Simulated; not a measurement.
CuO:

```
Cu O
1.0
     4.16094    0.00000    0.00000
     0.00000    4.16094    0.00000
     0.00000    0.00000    3.88764
Cu O
3 3
Direct
  0.50000 0.00000 0.50000
  0.00000 0.50000 0.50000
  0.00000 0.00000 0.00000
  0.00000 0.00000 0.50000
  0.50000 0.00000 0.00000
  0.00000 0.50000 0.00000
```

Measurements of this composition are mostly on another form, of space group No. 15.

```yaml
Program: an electronic-structure code
Task: relaxation of cell and atoms
Functional: LDA
Potentials_or_basis: built-in PAW
Cutoff: "420 eV (not typed: the program's choice for these potentials)"
k_mesh: 7 × 7 × 7
Occupations: fermi-dirac, width 0.05 eV
Spin: no spin polarisation
```

At the start: volume 11.22 Å³/atom.

How do energy, volume and symmetry change on relaxing?

It ends after 8 steps and the volume is 10.37 Å³/atom (-7.6 %); space group P4/mmm (No. 123, to 0.05 Å).

Step by step:
| step | energy change (eV) | largest force (eV/Å) | volume (Å³) |
| --- | --- | --- | --- |
| 1 | 0.0000 | 0.0000 | 67.31 |
| 2 | -0.1459 | 0.0000 | 64.89 |
| 3 | -0.2082 | 0.0000 | 62.15 |
| 4 | -0.2074 | 0.0000 | 62.45 |
| 5 | -0.2074 | 0.0000 | 62.45 |
| 6 | -0.1882 | 0.0000 | 62.45 |
| 7 | -0.1898 | 0.0000 | 62.22 |
| 8 | -0.1885 | 0.0000 | 62.22 |

Final structure:
```xyz
6
Lattice="4.0427 0.0000 0.0000 0.0000 4.0427 0.0000 0.0000 0.0000 3.8072" Properties=species:S:1:pos:R:3 pbc="T T T"
Cu    2.0213    0.0000    1.9036
Cu    0.0000    2.0213    1.9036
Cu    0.0000    0.0000    0.0000
O     0.0000    0.0000    1.9036
O     2.0213    0.0000    0.0000
O     0.0000    2.0213    0.0000
```

Caveat: the plane-wave basis is chosen anew once the cell has moved, so the energies of steps on either side of that aren't comparable; the pressure holds a Pulay correction of +0.9 GPa for the finite cutoff; an odd number of electrons without spin polarisation forces a metal; a magnetic or distorted state may lie lower; the run has no spin polarisation; the PAW data sets come from PBE, with cores solved anew for the run's functional, which leaves a small shift of forces and pressure.

A run of the LDA cell relaxation behind this (6 atoms in its input) needed 33 s (wall time) on 2 threads of Intel Xeon Platinum 8259CL (Skylake/Cascade Lake), with a peak memory of 0.47 GiB. Command: `dft run input.yaml --threads 2 --pin off --max-ram 5632MiB --backend cpu --events-out ev --progress --plain --runs-dir out`. The host was shared, and the program was a development build.
